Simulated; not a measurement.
## How much do the gradients of Na₅WNO₄ depend on the method?

Cell: a computed structure from the Materials Project (it need not be an observed phase).

Space group Cmc2_1 (No. 36); a = 9.9937, b = 5.8472, c = 10.7720 Å.

```csv
site,Wyckoff,site symmetry,x,y,z
Na1,8b,1,0.3147,0.1508,0.7592
Na2,8b,1,0.1915,0.9846,0.0091
Na5,4a,m..,0.5000,0.9286,0.0257
W,4a,m..,0.5000,0.7082,0.7478
N,4a,m..,0.5000,0.5976,0.2232
O15,8b,1,0.3630,0.8248,0.6314
O17,8b,1,0.3640,0.7801,0.8769
```

One atom of each set is listed; the run and its k-mesh use a cell of 22 atoms with edges of 5.79, 5.79, 10.77 Å.

First run. All values are calculated (DFT, PBE, plane waves and PAW, scalar-relativistic, 420 eV cutoff, Γ-centred 5×5×3 k-points, Fermi–Dirac smearing 0.02 eV), not measured.

```tsv
site	V_zz (10²¹ V/m²)	η
Na1	1.13	0.87
Na2	-1.85	0.09
Na5	2.57	0.69
W	20.0	0.22
N	-2.02	0.32
O15	3.89	0.32
O17	3.81	0.61
```

Second run. The same atoms and settings, except that the functional is r2SCAN and the cutoff is 500 eV.

Task: What does the second run give?

Result: 

| site | V_zz | η | change of V_zz |
| --- | --- | --- | --- |
| Na1 | 1.14 | 0.85 | +0.01 |
| Na2 | -1.92 | 0.10 | -0.07 |
| Na5 | 2.65 | 0.69 | +0.08 |
| W | 22.7 | 0.21 | +2.66 |
| N | -2.03 | 0.39 | -0.01 |
| O15 | 4.19 | 0.33 | +0.30 |
| O17 | 4.10 | 0.65 | +0.29 |

The largest change of V_zz is on W, from 20.0 to 22.7. In per cent, |V_zz| changes by +1 to +4 on Na, +13 on W, +1 on N, +8 on O (all sites that start above 0.5).

Without spin–orbit coupling the gradients at and beside W can be off by some per cent, at some sites by more.
For the first run: The largest force is 1.0 eV/Å, so the atoms aren't at the calculated equilibrium and relaxing them would move these values.
For the second run: At this cell the r2SCAN pressure is -6 GPa, so with r2SCAN the cell would shrink if it were relaxed. The entry's cell may itself be off. The largest force is 1.5 eV/Å, so the atoms aren't at the calculated equilibrium and relaxing them would move these values.

Of two timed runs behind this (inputs of 22 atoms), the shorter took 78 s of wall time and the longer 2.2 min, on one thread of Arm Neoverse V2. Launch command: `dft run input.yaml --threads 1 --pin off --max-ram 2560MiB --backend cpu --events-out ev --progress --plain --runs-dir out`. The hosts were shared, so the times are rough. The program was a development build.
